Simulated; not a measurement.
Input file:

```yaml
crystal:
  lattice:
    - [4.9976299292, 0.0, 0.0]
    - [-2.4988149646, 4.3280744774, 0.0]
    - [0.0, 0.0, 19.6834504487]
  atoms:
    - { symbol: C, position: [0.3333333333, 0.1666666667, 0.3810307557] }
    - { symbol: C, position: [0.3333333333, 0.6666666667, 0.3810307557] }
    - { symbol: C, position: [0.8333333333, 0.1666666667, 0.3810307557] }
    - { symbol: C, position: [0.8333333333, 0.6666666667, 0.3810307557] }
    - { symbol: C, position: [0.1666666667, 0.3333333333, 0.4075817291] }
    - { symbol: C, position: [0.1666666667, 0.8333333333, 0.4075817291] }
    - { symbol: C, position: [0.6666666667, 0.3333333333, 0.4075817291] }
    - { symbol: C, position: [0.6666666667, 0.8333333333, 0.4075817291] }
    - { symbol: C, position: [0.1578917314, 0.3353944649, 0.5778492433] }
    - { symbol: C, position: [0.1743494837, 0.8273322924, 0.5816765813] }
    - { symbol: C, position: [0.6606264427, 0.3191581408, 0.581363162] }
    - { symbol: C, position: [0.6718868708, 0.8456317711, 0.5808461463] }
    - { symbol: C, position: [0.3542564744, 0.1805950037, 0.5823196301] }
    - { symbol: C, position: [0.3269227202, 0.6621576941, 0.5815392863] }
    - { symbol: C, position: [0.8255105103, 0.1680605047, 0.5795189419] }
    - { symbol: C, position: [0.8258303385, 0.6469337752, 0.5833566186] }
    - { symbol: C, position: [0.3027412407, 0.1803018779, 0.7789846632] }
    - { symbol: C, position: [0.4362536615, 0.6820143407, 0.7692882988] }
    - { symbol: C, position: [0.7749560265, 0.1353851845, 0.7932651001] }
    - { symbol: C, position: [0.8606633246, 0.615164823, 0.7782026626] }
    - { symbol: C, position: [0.2987791817, 0.4635349041, 0.7804666539] }
    - { symbol: C, position: [0.0913299922, 0.8719504088, 0.7616252991] }
    - { symbol: C, position: [0.6362844444, 0.2988198984, 0.8117096838] }
    - { symbol: C, position: [0.7486838156, 0.8963992826, 0.7864799973] }
basis:
  ecutwfc: 420
kpoints:
  mp_grid: { grid: [6, 6, 1] }
hamiltonian:
  xc: pbesol
scf:
  occupations: { method: gaussian, width: 0.05 }
output:
  forces: true
  eigenvalues: true
  write_density: true
  write_potential: true
  elf: true
  volumetric_format: npy
relax:
  adjacent_minimum: "off"
  f_tol: 0.02
  max_steps: 90
  constraints: [{ sites: [0, 1, 2, 3, 4, 5, 6, 7] }]
efield:
  axis: 3
  dipole_correction: true
  ramp_width: 0.04
```

Command:
```bash
dft run input.yaml --threads 2 --pin off --max-ram 5120MiB --backend cpu --events-out ev --progress --plain --runs-dir out
```

All numbers below come from DFT PBEsol, scalar-relativistic, plane waves, PAW.

From the run's log, abridged:

```
Pseudopotentials: kind: paw
Pseudopotential: C, paw, valence charge 4, recommended cutoff 420 eV (normal)
Functional definition: PBEsol
Crystal: 24 atoms, lattice volume = 425.755 Å³
Basis set: ecut = 420 eV, 8327 PW (Γ), exchange–correlation on 72×72×270 points (8 copies of the dense FFT grid, shifted against one another)
Bands: 72, of which v1, the nominal top of the filled ones, is band 48 counted from 1 (47 counted from 0)
Symmetry: 1 space group operations
Space group: P1 (ITA 1), of the structure as read, at distance tolerance 7.5e-5 Å
k-points: 20 of 36 (time reversal used)
Initial density: superposition of atomic densities (neutral atoms: chi_scale 0, normalization atom), corrected by the library's trained network
Initial wavefunctions: pseudopotential atomic-orbital guess
Functional: x = pbesol(κ = 0.804, μ = 0.12345679), c = pbesol(β = 0.046)
SCF iter   1: F=—  HF=-5888.775258 eV  |F-HF|=—  |Δ(HF+E_count)|=         —  Δρ=7.88e-3  dr2=2.26e-1  ethr=1.77e-3  p=0.011 e·Å  D=4.48e-3 V/Å  ΔV_dip=-0.09 eV  dr2_dipole=2.65e-5  V_vac-E_F(+/−)=5.02/5.12 eV  ⟨swp⟩=11.3  Hψ=9058  notcnv=0  defer=233
efield: sawtooth ramp at fractional position 0.0764 (placed from the atoms, in the widest stretch of the axis that holds none; the zero of the levels goes with the place), width 0.0400; the density the first Hamiltonian is built on has a dipole p = 0.011 e·Å; the dipole correction subtracts the counter field D = 4.48e-3 V/Å, which shifts the + side's vacuum level by -0.09 eV against the − side's; the planar-averaged density in the ramp window peaks in size at 1.8e-4 e/Å³
SCF iter   2: F=—  HF=-5888.878592 eV  |F-HF|=—  |Δ(HF+E_count)|=   1.03e-1  Δρ=9.86e-3  dr2=9.81e-1  ethr=2.36e-4  p=-0.025 e·Å  D=-1.04e-2 V/Å  ΔV_dip=0.21 eV  dr2_dipole=6.13e-2  V_vac-E_F(+/−)=4.82/4.61 eV  ⟨swp⟩=2.9  Hψ=2839  notcnv=0  defer=322  recentre
SCF iter   3: F=—  HF=-5888.813854 eV  |F-HF|=—  |Δ(HF+E_count)|=   6.47e-2  Δρ=7.56e-3  dr2=6.32e-1  ethr=2.36e-4  p=0.055 e·Å  D=2.35e-2 V/Å  ΔV_dip=-0.46 eV  dr2_dipole=1.09e-1  V_vac-E_F(+/−)=4.92/5.39 eV  ⟨swp⟩=3.2  Hψ=2514  notcnv=0  defer=322
SCF iter   4: F=—  HF=-5888.745933 eV  |F-HF|=—  |Δ(HF+E_count)|=   6.79e-2  Δρ=1.29e-3  dr2=7.76e-3  ethr=2.36e-4  p=0.010 e·Å  D=4.15e-3 V/Å  ΔV_dip=-0.08 eV  dr2_dipole=8.36e-5  V_vac-E_F(+/−)=4.86/4.94 eV  ⟨swp⟩=2.2  Hψ=1812  notcnv=0  defer=322
SCF iter   5: F=—  HF=-5888.746188 eV  |F-HF|=—  |Δ(HF+E_count)|=   2.55e-4  Δρ=6.44e-4  dr2=2.28e-3  ethr=8.09e-6  p=0.013 e·Å  D=5.66e-3 V/Å  ΔV_dip=-0.11 eV  dr2_dipole=3.52e-5  V_vac-E_F(+/−)=4.85/4.96 eV  ⟨swp⟩=2.2  Hψ=2457  notcnv=0  defer=322
SCF iter   6: F=—  HF=-5888.746214 eV  |F-HF|=—  |Δ(HF+E_count)|=   2.55e-5  Δρ=3.38e-4  dr2=6.35e-4  ethr=2.38e-6  p=0.013 e·Å  D=5.51e-3 V/Å  ΔV_dip=-0.11 eV  dr2_dipole=7.59e-6  V_vac-E_F(+/−)=4.84/4.95 eV  ⟨swp⟩=2.8  Hψ=1905  notcnv=0  defer=322
SCF iter   7: F=—  HF=-5888.746203 eV  |F-HF|=—  |Δ(HF+E_count)|=   1.09e-5  Δρ=1.76e-4  dr2=1.45e-4  ethr=6.62e-7  p=0.013 e·Å  D=5.58e-3 V/Å  ΔV_dip=-0.11 eV  dr2_dipole=2.47e-6  V_vac-E_F(+/−)=4.84/4.95 eV  ⟨swp⟩=2.0  Hψ=1828  notcnv=0  defer=322
SCF iter   8: F=—  HF=-5888.746223 eV  |F-HF|=—  |Δ(HF+E_count)|=   2.05e-5  Δρ=6.67e-5  dr2=2.21e-5  ethr=1.51e-7  p=0.013 e·Å  D=5.47e-3 V/Å  ΔV_dip=-0.11 eV  dr2_dipole=9.69e-7  V_vac-E_F(+/−)=4.85/4.96 eV  ⟨swp⟩=2.0  Hψ=1836  notcnv=0  defer=322
SCF iter   9: F=-5888.746229 eV  HF=-5888.746230 eV  |F-HF|=1.04e-6  |Δ(HF+E_count)|=   6.85e-6  Δρ=3.21e-5  dr2=5.56e-6  ethr=1.04e-8  p=0.013 e·Å  D=5.49e-3 V/Å  ΔV_dip=-0.11 eV  dr2_dipole=7.98e-7  V_vac-E_F(+/−)=4.85/4.96 eV  ⟨swp⟩=31.8  Hψ=16236  notcnv=0
SCF 1 converged in 9 iterations: F = -5888.746229 eV  dr2 = 5.56e-6
relax step   1: F+E_penalty+E_count = -5888.74622929 eV  Δ(F+E_penalty+E_count) = +0.000e0 eV  max|allowed force component| = 5.007e1 eV/Å  Δτ_max = 0.0000 Å  (9 SCF iters, dr2 threshold 1.00e-5 eV, accepted)
Initial density: handed on by an earlier stage of this run
Initial wavefunctions: those handed on with the density
SCF iter   1: F=—  HF=-5899.467854 eV  |F-HF|=—  |Δ(HF+E_count)|=         —  Δρ=3.41e-2  dr2=5.40e0  ethr=3.10e-3  p=0.013 e·Å  D=5.49e-3 V/Å  ΔV_dip=-0.11 eV  dr2_dipole=1.50e-1  V_vac-E_F(+/−)=4.53/4.63 eV  ⟨swp⟩=4.9  Hψ=4731  notcnv=0  defer=245
efield: sawtooth ramp at fractional position 0.0764 (handed on by an earlier solve), width 0.0400; the density the first Hamiltonian is built on has a dipole p = 0.013 e·Å; the dipole correction subtracts the counter field D = 5.49e-3 V/Å, which shifts the + side's vacuum level by -0.11 eV against the − side's; the planar-averaged density in the ramp window peaks in size at 1.3e-6 e/Å³
SCF iter   2: F=—  HF=-5898.243962 eV  |F-HF|=—  |Δ(HF+E_count)|=    1.22e0  Δρ=1.64e-2  dr2=1.18e0  ethr=3.10e-3  p=0.062 e·Å  D=2.63e-2 V/Å  ΔV_dip=-0.52 eV  dr2_dipole=1.57e-2  V_vac-E_F(+/−)=4.52/5.04 eV  ⟨swp⟩=2.9  Hψ=2949  notcnv=0  defer=319
SCF iter   3: F=—  HF=-5898.116145 eV  |F-HF|=—  |Δ(HF+E_count)|=   1.28e-1  Δρ=1.12e-2  dr2=1.24e0  ethr=1.23e-3  p=0.016 e·Å  D=6.66e-3 V/Å  ΔV_dip=-0.13 eV  dr2_dipole=5.74e-2  V_vac-E_F(+/−)=4.60/4.73 eV  ⟨swp⟩=2.5  Hψ=2297  notcnv=0  defer=325
SCF iter   4: F=—  HF=-5897.999702 eV  |F-HF|=—  |Δ(HF+E_count)|=   1.16e-1  Δρ=7.17e-3  dr2=5.66e-1  ethr=1.23e-3  p=0.099 e·Å  D=4.22e-2 V/Å  ΔV_dip=-0.83 eV  dr2_dipole=2.28e-1  V_vac-E_F(+/−)=4.59/5.42 eV  ⟨swp⟩=2.4  Hψ=2192  notcnv=0  defer=312
SCF iter   5: F=—  HF=-5897.942186 eV  |F-HF|=—  |Δ(HF+E_count)|=   5.75e-2  Δρ=3.11e-3  dr2=9.63e-2  ethr=5.90e-4  p=0.060 e·Å  D=2.56e-2 V/Å  ΔV_dip=-0.50 eV  dr2_dipole=2.79e-2  V_vac-E_F(+/−)=4.61/5.11 eV  ⟨swp⟩=1.6  Hψ=1200  notcnv=0  defer=314
SCF iter   6: F=—  HF=-5897.933308 eV  |F-HF|=—  |Δ(HF+E_count)|=   8.88e-3  Δρ=1.34e-3  dr2=1.23e-2  ethr=1.00e-4  p=0.047 e·Å  D=2.02e-2 V/Å  ΔV_dip=-0.40 eV  dr2_dipole=1.07e-3  V_vac-E_F(+/−)=4.62/5.01 eV  ⟨swp⟩=1.8  Hψ=1477  notcnv=0  defer=312
SCF iter   7: F=—  HF=-5897.932096 eV  |F-HF|=—  |Δ(HF+E_count)|=   1.21e-3  Δρ=3.34e-4  dr2=1.00e-3  ethr=1.28e-5  p=0.043 e·Å  D=1.84e-2 V/Å  ΔV_dip=-0.36 eV  dr2_dipole=7.80e-5  V_vac-E_F(+/−)=4.62/4.98 eV  ⟨swp⟩=2.0  Hψ=1820  notcnv=0  defer=312
SCF iter   8: F=—  HF=-5897.932143 eV  |F-HF|=—  |Δ(HF+E_count)|=   4.66e-5  Δρ=1.44e-4  dr2=2.07e-4  ethr=1.04e-6  p=0.045 e·Å  D=1.91e-2 V/Å  ΔV_dip=-0.38 eV  dr2_dipole=7.05e-5  V_vac-E_F(+/−)=4.62/5.00 eV  ⟨swp⟩=2.0  Hψ=2043  notcnv=0  defer=311
SCF iter   9: F=-5897.932095 eV  HF=-5897.932139 eV  |F-HF|=4.37e-5  |Δ(HF+E_count)|=   3.72e-6  Δρ=6.54e-5  dr2=4.64e-5  ethr=1.04e-7  p=0.045 e·Å  D=1.90e-2 V/Å  ΔV_dip=-0.37 eV  dr2_dipole=2.05e-5  V_vac-E_F(+/−)=4.62/4.99 eV  ⟨swp⟩=24.1  Hψ=15847  notcnv=0
   ...
SCF iter   7: F=—  HF=-5910.832876 eV  |F-HF|=—  |Δ(HF+E_count)|=   3.24e-6  Δρ=1.93e-5  dr2=2.82e-6  ethr=1.33e-8  p=0.070 e·Å  D=2.99e-2 V/Å  ΔV_dip=-0.59 eV  dr2_dipole=3.25e-7  V_vac-E_F(+/−)=4.45/5.04 eV  ⟨swp⟩=2.0  Hψ=1668  notcnv=0  defer=333
SCF iter   8: F=-5910.832878 eV  HF=-5910.832878 eV  |F-HF|=6.21e-7  |Δ(HF+E_count)|=   2.09e-6  Δρ=5.27e-6  dr2=1.60e-7  ethr=1.25e-9  p=0.070 e·Å  D=2.99e-2 V/Å  ΔV_dip=-0.59 eV  dr2_dipole=6.76e-8  V_vac-E_F(+/−)=4.45/5.04 eV  ⟨swp⟩=20.2  Hψ=12913  notcnv=0
SCF 28 converged in 8 iterations: F = -5910.832878 eV  dr2 = 1.60e-7
relax step  28: F+E_penalty+E_count = -5910.83287832 eV  Δ(F+E_penalty+E_count) = -3.163e-3 eV  max|allowed force component| = 2.151e-2 eV/Å  Δτ_max = 0.1950 Å  (8 SCF iters, dr2 threshold 1.20e-6 eV, accepted)
SCF iter   1: F=—  HF=-5911.113066 eV  |F-HF|=—  |Δ(HF+E_count)|=         —  Δρ=2.40e-2  dr2=9.04e-1  ethr=9.34e-4  p=0.070 e·Å  D=2.99e-2 V/Å  ΔV_dip=-0.59 eV  dr2_dipole=1.30e-3  V_vac-E_F(+/−)=4.46/5.04 eV  ⟨swp⟩=1.0  Hψ=6153  notcnv=0  defer=270
efield: sawtooth ramp at fractional position 0.0764 (handed on by an earlier solve), width 0.0400; the density the first Hamiltonian is built on has a dipole p = 0.070 e·Å; the dipole correction subtracts the counter field D = 2.99e-2 V/Å, which shifts the + side's vacuum level by -0.59 eV against the − side's; the planar-averaged density in the ramp window peaks in size at 1.1e-6 e/Å³
SCF iter   2: F=—  HF=-5910.862385 eV  |F-HF|=—  |Δ(HF+E_count)|=   2.51e-1  Δρ=4.32e-3  dr2=7.36e-2  ethr=9.34e-4  p=0.070 e·Å  D=3.00e-2 V/Å  ΔV_dip=-0.59 eV  dr2_dipole=4.22e-3  V_vac-E_F(+/−)=4.44/5.03 eV  ⟨swp⟩=2.0  Hψ=2147  notcnv=0  defer=270
SCF iter   3: F=—  HF=-5910.840796 eV  |F-HF|=—  |Δ(HF+E_count)|=   2.16e-2  Δρ=1.67e-3  dr2=3.64e-2  ethr=7.67e-5  p=0.070 e·Å  D=2.98e-2 V/Å  ΔV_dip=-0.59 eV  dr2_dipole=1.15e-3  V_vac-E_F(+/−)=4.44/5.03 eV  ⟨swp⟩=2.1  Hψ=2184  notcnv=0  defer=328
SCF iter   4: F=—  HF=-5910.835791 eV  |F-HF|=—  |Δ(HF+E_count)|=   5.00e-3  Δρ=8.91e-4  dr2=8.94e-3  ethr=3.79e-5  p=0.071 e·Å  D=3.01e-2 V/Å  ΔV_dip=-0.59 eV  dr2_dipole=8.66e-5  V_vac-E_F(+/−)=4.46/5.05 eV  ⟨swp⟩=2.1  Hψ=1858  notcnv=0  defer=328
SCF iter   5: F=—  HF=-5910.834743 eV  |F-HF|=—  |Δ(HF+E_count)|=   1.05e-3  Δρ=2.04e-4  dr2=4.53e-4  ethr=9.31e-6  p=0.070 e·Å  D=2.98e-2 V/Å  ΔV_dip=-0.59 eV  dr2_dipole=4.12e-5  V_vac-E_F(+/−)=4.45/5.04 eV  ⟨swp⟩=2.0  Hψ=1798  notcnv=0  defer=333
SCF iter   6: F=—  HF=-5910.834674 eV  |F-HF|=—  |Δ(HF+E_count)|=   6.94e-5  Δρ=5.88e-5  dr2=2.69e-5  ethr=4.71e-7  p=0.070 e·Å  D=2.98e-2 V/Å  ΔV_dip=-0.59 eV  dr2_dipole=4.04e-6  V_vac-E_F(+/−)=4.45/5.04 eV  ⟨swp⟩=2.0  Hψ=1685  notcnv=0  defer=333
SCF iter   7: F=—  HF=-5910.834680 eV  |F-HF|=—  |Δ(HF+E_count)|=   5.90e-6  Δρ=2.23e-5  dr2=2.48e-6  ethr=2.80e-8  p=0.070 e·Å  D=2.98e-2 V/Å  ΔV_dip=-0.59 eV  dr2_dipole=3.98e-7  V_vac-E_F(+/−)=4.45/5.04 eV  ⟨swp⟩=2.0  Hψ=1835  notcnv=0  defer=333
SCF iter   8: F=—  HF=-5910.834681 eV  |F-HF|=—  |Δ(HF+E_count)|=   8.32e-7  Δρ=5.50e-6  dr2=1.56e-7  ethr=2.58e-9  p=0.070 e·Å  D=2.98e-2 V/Å  ΔV_dip=-0.59 eV  dr2_dipole=2.97e-8  V_vac-E_F(+/−)=4.45/5.04 eV  ⟨swp⟩=2.2  Hψ=1983  notcnv=0  defer=333
SCF iter   9: F=-5910.834681 eV  HF=-5910.834681 eV  |F-HF|=1.64e-7  |Δ(HF+E_count)|=   2.09e-7  Δρ=2.21e-6  dr2=1.96e-8  ethr=1.04e-10  p=0.070 e·Å  D=2.98e-2 V/Å  ΔV_dip=-0.59 eV  dr2_dipole=4.79e-9  V_vac-E_F(+/−)=4.45/5.04 eV  ⟨swp⟩=18.6  Hψ=11780  notcnv=0
SCF 29 converged in 9 iterations: F = -5910.834681 eV  dr2 = 1.96e-8
relax step  29: F+E_penalty+E_count = -5910.83468105 eV  Δ(F+E_penalty+E_count) = -1.803e-3 eV  max|allowed force component| = 1.069e-2 eV/Å  Δτ_max = 0.1945 Å  (9 SCF iters, accepted)
WARN: The output density's exchange-correlation potential varies sharply where the density is thin. Do not read a vacuum level from v_tot or v_xc, or from such a field of the output density. On a cell that repeats whose density bears no net charge and no dipole along the vacuum's axis use v_es (v_loc + v_h of the components); under efield.dipole_correction with no amplitude use v_es + v_field, which holds any external_charges[].barrier, or the levels of the report's work_function block, which leave it out; under a non-zero efield.amplitude the vacuum is tilted and has no level; on a cell that repeats and bears such a dipole with no correction it is tilted too, and efield.dipole_correction wi ...
SCF converged after 9 iterations
Free energy (F): -5910.834681 eV
Harris-Foulkes:  -5910.834681 eV  (|F-HF|=1.64e-7)
Internal energy: -5910.831597 eV  (E = F + TS)
E sigma→0 (E₀):  -5910.833139 eV
Entropy (-TS):   -0.003084 eV (-0.128 meV/atom)
Fermi energy:    1.004061 eV
Dipole field:    D = 0.029879 V/Å  (p = 0.070302 e·Å, saw-weighted, corrected)
Work function:   Φ+ = 4.4515 eV   Φ− = 5.0396 eV
Levels:          The Fermi level and band energies are counted from a zero that moves with the ramp; work functions are not
--- Per-component energies (eV) ---
  E_band       = -716.115414
  E_kinetic    = 2117.514853
  E_local      = -35495.193115  (includes V_loc(G=0)·N_el)
  E_nonlocal   = 648.741009
  E_hartree    = 16783.988663
  E_xc         = -1127.171744
  E_vxc        = -1400.042296  (∫ρ·V_xc dr)
  E_paw        = -2283.560374  (= ΣΔE_a)
  E_vpaw       = -156.851408  (= ΣTr[D̂ρ^β])
  E_aug_tail   = 0.000176  (compensation charges beyond the density's cutoff)
  E_efield     = 0.001050  (sawtooth field / dipole correction)
  E_vefield    = 1.742034  (∫n·V_field dr)
  E_ewald      = 13444.341472
  E_core_change = 0.506412  (= ΣΔE_core)
  E_smearing   = -0.003084  (= −TS)
--- Forces (eV/Å), atoms counted from 1 ---
  atom   1  C     -0.00169218    -0.00091517     8.82213230
  atom   2  C     -0.00169120    -0.00091477     8.82213780
  atom   3  C     -0.00168711    -0.00091301     8.82213330
  atom   4  C     -0.00168822    -0.00091212     8.82213700
  atom   5  C     -0.00305102    -0.00136961    -8.82657412
  atom   6  C     -0.00305244    -0.00137018    -8.82658295
  atom   7  C     -0.00304967    -0.00136710    -8.82656391
  atom   8  C     -0.00304801    -0.00136952    -8.82659750
  atom   9  C      0.00289388     0.00475291    -0.00295054
  atom  10  C      0.00147075     0.00345037    -0.00313630
  atom  11  C      0.00080024     0.00516025    -0.00303455
  atom  12  C      0.00199132     0.00203310    -0.00329988
  atom  13  C     -0.00099785    -0.00437717     0.00479218
  atom  14  C     -0.00056142    -0.00177724     0.00512804
  atom  15  C      0.00094448    -0.00341850     0.00485792
  atom  16  C      0.00073046    -0.00075365     0.00526241
  atom  17  C      0.00753840    -0.00091341     0.00928528
  atom  18  C      0.00108964    -0.00149315     0.00027051
  atom  19  C     -0.00084510     0.00392437    -0.00407161
  atom  20  C      0.00829726    -0.00686659     0.01069414
  atom  21  C     -0.00169464     0.00089280     0.00499023
  atom  22  C     -0.00095402     0.00448289    -0.00926188
  atom  23  C      0.00015195    -0.00080326    -0.00589387
  atom  24  C     -0.00189570     0.00485325     0.00407571
--- Band table (eV; the first three rows and the last of 20) ---
  k-point 0: bands = ["-18.2231", "-18.1204", "-16.8743", "-13.0985", "-13.0967", "-13.0901", "-13.0582", "-13.0519", "-13.0492", "-12.0184", "-12.0162", "-12.0145", "-11.9785", "-11.9752", "-11.9748", "-11.6577", "-11.6576", "-11.6565", "-10.2226", "-10.2225", "-10.2225", "-6.9469", "-6.2352", "-5.3128", "-5.3125", "-5.3123", "-5.2884", "-5.2877", "-5.2871", "-5.1582", "-2.7541", "-2.7541", "-2.7541", "-2.0321", "-2.0302", "-2.0127", "-2.0089", "-1.6267", "-1.6155", "-1.5622", "-1.2870", "-1.2647", "-1.2540", "-0.6936", "-0.6433", "-0.6372", "0.5245", "0.5246", "1.8952", "1.9050", "1.9057", "2.4762", "2.5014", "2.5763", "2.7756", "2.8175", "2.8351", "3.3017", "4.8254", "5.8913", "7.0162", " ...
  k-point 1: bands = ["-18.0622", "-17.9606", "-16.7075", "-14.3241", "-14.2470", "-13.4793", "-13.4777", "-13.4119", "-13.4104", "-12.8403", "-11.9926", "-11.9922", "-11.3866", "-11.3853", "-11.3315", "-11.3313", "-10.5704", "-10.5144", "-9.6238", "-9.6237", "-8.7896", "-6.7548", "-6.0476", "-5.7921", "-5.7919", "-5.7643", "-5.7634", "-5.1548", "-5.1302", "-4.9830", "-3.3335", "-3.3335", "-2.6731", "-2.6517", "-2.5986", "-2.5575", "-2.3599", "-2.3383", "-2.0232", "-1.7865", "-1.7509", "-1.3476", "-1.3350", "-1.2551", "-0.7188", "-0.6788", "-0.2215", "0.1887", "2.0756", "2.0875", "2.5538", "2.7442", "2.8036", "3.0844", "3.1095", "3.4212", "3.5171", "3.9110", "5.0375", "6.1040", "7.1831", "7. ...
  k-point 2: bands = ["-17.5815", "-17.4830", "-16.2089", "-15.6901", "-15.6037", "-14.2469", "-13.8824", "-13.8820", "-13.8084", "-13.8080", "-12.3767", "-12.3767", "-10.2543", "-10.2540", "-10.2030", "-10.2025", "-8.5137", "-8.4794", "-8.4794", "-8.4667", "-6.9175", "-6.9173", "-6.8840", "-6.8832", "-6.6331", "-6.1833", "-5.4905", "-4.6951", "-4.6707", "-4.6205", "-4.6205", "-4.4699", "-4.2863", "-4.2594", "-3.9927", "-3.3677", "-3.1283", "-3.1055", "-2.4602", "-2.1450", "-2.0306", "-2.0240", "-2.0179", "-1.5035", "-1.5006", "-0.7997", "-0.7835", "-0.5880", "2.4853", "2.4965", "3.3156", "3.3369", "3.5705", "3.6221", "3.6230", "3.7156", "5.5710", "5.6717", "5.9109", "6.7382", "7.6445", "8.0 ...
  k-point 19: bands = ["-16.7870", "-16.7865", "-16.6936", "-16.6929", "-15.3842", "-15.3842", "-14.0260", "-14.0258", "-13.9507", "-13.9505", "-12.5185", "-12.5185", "-9.4086", "-9.4086", "-9.3728", "-9.3727", "-7.7987", "-7.7987", "-7.7630", "-7.7626", "-7.6522", "-7.6522", "-6.3515", "-6.3512", "-6.3154", "-6.3145", "-5.5279", "-5.5279", "-5.2541", "-5.2537", "-4.6112", "-4.6107", "-4.3332", "-4.3332", "-3.9820", "-3.9817", "-3.9581", "-3.9568", "-3.5234", "-3.5234", "-2.1278", "-2.1276", "-1.5797", "-1.5794", "-1.4396", "-1.4396", "-0.8441", "-0.8440", "2.7120", "2.7120", "3.6255", "3.6256", "3.8852", "3.8856", "3.9276", "3.9276", "6.7161", "6.7163", "7.7245", "7.7253", "7.8288", "7.8314 ...
--- Relaxed structure (29 steps of the walk, 29 accepted, 0 SCFs on fresh bases) ---
  F+E_penalty+E_count = -5910.83468105 eV   max|allowed force component| = 1.069e-2 eV/Å
  atoms:
    - { symbol: C, position: [0.3333333333, 0.16666666, 0.38103075] }
    - { symbol: C, position: [0.33333333, 0.66666666, 0.38103075] }
    - { symbol: C, position: [0.83333333, 0.16666666, 0.38103075] }
    - { symbol: C, position: [0.83333333, 0.66666666, 0.38103075] }
    - { symbol: C, position: [0.16666666, 0.33333333, 0.4075817291] }
    - { symbol: C, position: [0.16666666, 0.83333333, 0.4075817291] }
    - { symbol: C, position: [0.6666666667, 0.33333333, 0.4075817291] }
    - { symbol: C, position: [0.6666666667, 0.83333333, 0.4075817291] }
    - { symbol: C, position: [-0.01297333, -0.00584707, 0.56100392] }
    - { symbol: C, position: [-0.01296732, 0.49415699, 0.56100406] }
    - { symbol: C, position: [0.48703175, -0.00584846, 0.56100402] }
    - { symbol: C, position: [0.48703340, 0.49416146, 0.56100474] }
    - { symbol: C, position: [0.15371330, -0.17249161, 0.56074033] }
    - { symbol: C, position: [0.15370794, 0.32750035, 0.56073922] }
    - { symbol: C, position: [0.65370632, -0.17249455, 0.56074017] }
    - { symbol: C, position: [0.65370290, 0.32749695, 0.56073887] }
    - { symbol: C, position: [0.45848740, 0.48677154, 0.74144974] }
    - { symbol: C, position: [0.45849979, 0.98676998, 0.74147341] }
    - { symbol: C, position: [0.95849961, 0.48675617, 0.74148632] }
    - { symbol: C, position: [0.95849175, 0.98679398, 0.74144535] }
    - { symbol: C, position: [0.29185349, 0.65343586, 0.74148238] }
    - { symbol: C, position: [0.29184570, 1.15342805, 0.74152104] }
    - { symbol: C, position: [0.79185436, 0.65344812, 0.74151281] }
    - { symbol: C, position: [0.79184455, 1.15342675, 0.74148438] }
```

The relaxation met its thresholds.

The run took 23 min on 2 threads of AMD EPYC 7R43 64-Core Processor (Zen 3), on a shared host, peak memory 1.1 GiB.